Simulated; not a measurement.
**YSi: what symmetry allows forces and stress to be**

```
CELL_PARAMETERS angstrom
1.81182 -5.34486 0.00000
2.16974 5.49005 0.00000
0.00000 0.00000 3.61042
ATOMIC_POSITIONS crystal
Y 0.14892 0.86267 0.25000
Y 0.85108 0.13733 0.75000
Si 0.42613 0.57302 0.25000
Si 0.57387 0.42698 0.75000
```

These are results of DFT PBE, scalar-relativistic, plane waves, PAW, not measurements.

Settings: cutoff 420 eV, Γ-centred mesh 10×10×12 on the computed 4-atom cell, Gaussian smearing of 0.10 eV; no spin polarisation.

This distorted cell has space group P2_1/m, with 4 operations.

Task: Without a calculation: in which directions can each atom feel a force?

Result: A force must be left unchanged by every operation that keeps its atom in place, so it lies in the space that those operations leave fixed. Atoms that the group maps onto each other feel forces of one size.
| atom | site symmetry | operations at the site | equivalent to atom | allowed force (Cartesian) |
| --- | --- | --- | --- | --- |
| Y1 | m | 2 | 1 | in the plane normal to (0.00, 0.00, 1.00) |
| Y2 | m | 2 | 1 | in the plane normal to (0.00, 0.00, 1.00) |
| Si3 | m | 2 | 3 | in the plane normal to (0.00, 0.00, 1.00) |
| Si4 | m | 2 | 3 | in the plane normal to (0.00, 0.00, 1.00) |

That leaves 4 independent force components of 12. A relaxation in this cell that keeps the symmetry moves the atoms in these directions alone.

Task: And the stress tensor?

Result: It must be invariant under the point group, which leaves 4 independent components: yz, xz vanish.

Task: Do the computed values obey this?

Result: Yes. Forces (eV/Å):
```
Y1   0.133 -0.174  0.000
Y2  -0.133  0.174  0.000
Si3  0.080 -0.053  0.000
Si4 -0.080  0.053  0.000
```

Stress (GPa, compression positive, xx yy zz yz xz xy): 18.93 1.05 19.90 0.00 0.00 -4.93. The program imposes the same operations on density, forces and stress, so this confirms the analysis and is no independent test of the calculation.

The PBE single point behind this (4 atoms in its input) needed 15 s of wall time on one thread (processor not recorded). The command was `dft run input.yaml --threads 1 --pin off --max-ram 1331MiB --backend cpu --events-out ev --progress --plain --runs-dir out`. The program was a development build.
